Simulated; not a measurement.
Sr₂HfO₄ (I4/mmm) from a database of computed structures at its r2SCAN geometry, run at 3 levels of theory. Calculated for a static, non-magnetic cell.

The r2SCAN input:
```yaml
crystal:
  lattice:
    - [-2.0451138776, 2.0451138776, 6.3722892553]
    - [2.0451138776, -2.0451138776, 6.3722892553]
    - [2.0451138776, 2.0451138776, -6.3722892553]
  atoms:
    - { symbol: Sr, position: [0.6474118168, 0.6474118168, 0.0] }
    - { symbol: Sr, position: [0.3525881832, 0.3525881832, 0.0] }
    - { symbol: Hf, position: [0.0, 0.0, 0.0] }
    - { symbol: O, position: [0.5, 0.0, 0.5] }
    - { symbol: O, position: [0.0, 0.5, 0.5] }
    - { symbol: O, position: [0.8356597032, 0.8356597032, 0.0] }
    - { symbol: O, position: [0.1643402968, 0.1643402968, 0.0] }
kpoints:
  mp_grid: { grid: [8, 8, 8] }
  band_path:
    path:
      - [0.0, 0.0, 0.0]
      - [0.0, 0.0, 0.5]
      - [0.25, 0.25, 0.25]
      - [0.0, 0.5, 0.0]
      - [0.5, 0.5, -0.5]
      - [0.2757504034, 0.7242495966, -0.2757504034]
      - [-0.2757504034, 0.2757504034, 0.2757504034]
      - [-0.0515008068, 0.0515008068, 0.5]
      - [0.5, 0.5, -0.0515008068]
    npoints: 1
hamiltonian:
  xc: r2scan
scf:
  occupations: { method: fixed }
  n_extra_bands: 5
output:
  forces: true
  stress: true
  eigenvalues: true
```

Main results, then, where recorded, the levels near the gap in eV from the Fermi energy (columns number the bands from 0), one row a point of the path (Γ, X, P, N, M, S, S₀, R, G):
```
Crystal: 7 atoms, lattice volume = 106.608 Å³
Symmetry: 16 space group operations
Space group: I4/mmm (ITA 139)
```
```
Basis set: ecut = 500 eV, 2751 PW (Γ), FFT grids on a1+a3, a2+a3, a3
k-points: 59 of 512
SCF converged after 9 iterations
Free energy (F): -25131.274479 eV
Fermi energy:    9.228866 eV
--- Forces (eV/Å), atoms counted from 1 ---
  atom   1  Sr      0.00000      0.00000    -0.00004
  atom   2  Sr      0.00000      0.00000      0.00004
  atom   3  Hf      0.00000      0.00000      0.00000
  atom   4  O       0.00000      0.00000      0.00000
  atom   5  O       0.00000      0.00000      0.00000
  atom   6  O       0.00000      0.00000      0.00010
  atom   7  O       0.00000      0.00000    -0.00010
--- Stress (GPa, compression-positive) ---
        0.005900       0.000000       0.000000
        0.000000       0.005900       0.000000
        0.000000       0.000000       0.004717
  P = ⅓ Tr σ = 0.0055 GPa (0.055 kbar)
```
```tsv
band_32	band_33	band_34	band_35	band_36	band_37
-0.196	-0.196	-0.087	4.282	4.578	5.048
-0.583	-0.474	0.000	6.171	6.322	7.281
-0.474	-0.214	-0.214	6.237	6.237	7.294
-0.513	-0.363	-0.331	5.864	6.443	6.828
-0.696	-0.341	-0.341	4.325	4.856	5.458
-0.513	-0.504	-0.265	5.917	6.617	6.657
-0.513	-0.504	-0.265	5.917	6.617	6.657
-0.535	-0.515	-0.007	6.217	6.238	7.418
-0.535	-0.515	-0.007	6.217	6.238	7.418
```

The r2SCAN gap is indirect, 4.28 eV (X to Γ), below the direct gap of 4.37 eV at Γ.

HSE06. Against the first input these blocks differ (the band path and keys that only write files left aside):
```yaml
kpoints:
  mp_grid: { grid: [6, 6, 6] }
hamiltonian:
  xc: hse06
```

```
Basis set: ecut = 420 eV, 2113 PW (Γ), FFT grids on a1+a3, a2+a3, a3
k-points: 30 of 216
Exchange kernel: α = 0.2500, screened, ω = 0.2079 Å⁻¹, Wigner–Seitz truncation, v(0) = 1046.8579 eV·Å³, q-mesh 6×6×6
hybrid outer 1: dexx = +3.361e-2 eV, tail = 1.05e-3 eV
hybrid outer 2: dexx = +2.550e-6 eV, tail = 1.69e-7 eV, Δε = 1.06e-2 eV, ΔF = 2.80e-3 eV/Å
hybrid outer 3: dexx = +2.651e-9 eV, tail = 1.80e-9 eV, Δε = 1.13e-4 eV, ΔF = 1.18e-4 eV/Å
hybrid SCF converged: 3 outer / 15 inner (+3 warm-up)
Free energy (F): -25096.495243 eV
Fermi energy:    8.541525 eV
--- Forces (eV/Å), atoms counted from 1 ---
  atom   1  Sr      0.00000      0.00000      0.07386
  atom   2  Sr      0.00000      0.00000    -0.07386
  atom   3  Hf      0.00000      0.00000      0.00000
  atom   4  O       0.00000      0.00000      0.00000
  atom   5  O       0.00000      0.00000      0.00000
  atom   6  O       0.00000      0.00000      0.01141
  atom   7  O       0.00000      0.00000    -0.01141
--- Stress (GPa, compression-positive) ---
        0.259814       0.000000       0.000000
        0.000000       0.259814       0.000000
        0.000000       0.000000      -0.580599
  P = ⅓ Tr σ = -0.0203 GPa (-0.203 kbar)
```
```tsv
band_32	band_33	band_34	band_35	band_36	band_37
-0.229	-0.229	-0.169	5.266	5.410	6.057
-0.626	-0.503	0.000	7.150	7.363	8.250
-0.504	-0.226	-0.226	7.245	7.245	8.268
-0.580	-0.463	-0.349	6.950	7.495	7.866
-0.821	-0.404	-0.404	5.315	5.851	6.349
-0.603	-0.581	-0.293	7.009	7.664	7.695
-0.603	-0.581	-0.293	7.009	7.664	7.695
-0.632	-0.548	-0.008	7.198	7.263	8.404
-0.632	-0.548	-0.008	7.198	7.263	8.404
```

The HSE06 gap is indirect, 5.27 eV (X to Γ), below the direct gap of 5.43 eV at Γ. The mean stress is close to zero (0.0 GPa). (The program warns that its thresholds are loose for a hybrid's stress.)

Q: In the first input these blocks are replaced (the band path and keys that only write files left aside):
```yaml
kpoints:
  mp_grid: { grid: [6, 6, 6] }
hamiltonian:
  xc: pbe0
```
What comes out?

A:
```
Basis set: ecut = 420 eV, 2113 PW (Γ), FFT grids on a1+a3, a2+a3, a3
k-points: 30 of 216
hybrid outer 1: dexx = +4.396e-2 eV, tail = 1.15e-3 eV
hybrid outer 2: dexx = +3.639e-6 eV, tail = 2.57e-7 eV, Δε = 1.24e-2 eV, ΔF = 3.99e-3 eV/Å
hybrid outer 3: dexx = +2.984e-9 eV, tail = 2.22e-9 eV, Δε = 1.28e-4 eV, ΔF = 1.31e-4 eV/Å
hybrid SCF converged: 3 outer / 16 inner (+3 warm-up)
Free energy (F): -25094.181448 eV
Fermi energy:    8.146306 eV
--- Forces (eV/Å), atoms counted from 1 ---
  atom   1  Sr      0.00000      0.00000      0.07151
  atom   2  Sr      0.00000      0.00000    -0.07151
  atom   3  Hf      0.00000      0.00000      0.00000
  atom   4  O       0.00000      0.00000      0.00000
  atom   5  O       0.00000      0.00000      0.00000
  atom   6  O       0.00000      0.00000      0.00869
  atom   7  O       0.00000      0.00000    -0.00869
--- Stress (GPa, compression-positive) ---
        0.229383       0.000000       0.000000
        0.000000       0.229383       0.000000
        0.000000       0.000000      -0.564545
  P = ⅓ Tr σ = -0.0353 GPa (-0.353 kbar)
```
```tsv
band_32	band_33	band_34	band_35	band_36	band_37
-0.221	-0.221	-0.165	6.022	6.131	6.819
-0.632	-0.506	0.000	7.905	8.126	9.014
-0.506	-0.229	-0.229	8.005	8.005	9.033
-0.581	-0.465	-0.357	7.721	8.251	8.624
-0.830	-0.401	-0.401	6.072	6.592	7.085
-0.609	-0.582	-0.299	7.781	8.418	8.452
-0.609	-0.582	-0.299	7.781	8.418	8.452
-0.639	-0.551	-0.007	7.955	8.024	9.171
-0.639	-0.551	-0.007	7.955	8.024	9.171
```
The PBE0 gap is indirect, 6.02 eV (X to Γ), below the direct gap of 6.19 eV at Γ. The mean stress is close to zero (0.0 GPa). (The program warns that its thresholds are loose for a hybrid's stress.)

The hybrids run on coarser meshes, which limits their stresses and small splittings of levels.

Totals of different functionals can't be compared.

Spin-orbit coupling is left out.

Wall times with 7 atoms in the input: PBE band structure, 3.2 s; r2SCAN single point, 4 s; PBE relaxation, 15 s; r2SCAN relaxation, 27 s; PBE0 single point, 2.3 min; HSE06 single point, 2.3 min. They ran on 4 threads of AMD EPYC 9R45 (Zen 5). Launch command: `dft run input.yaml --threads 4 --pin off --max-ram 6451MiB --backend cpu --events-out ev --progress --plain --runs-dir out`. This isn't a like-for-like benchmark. The hosts were shared, so the times are rough. The program was a development build.
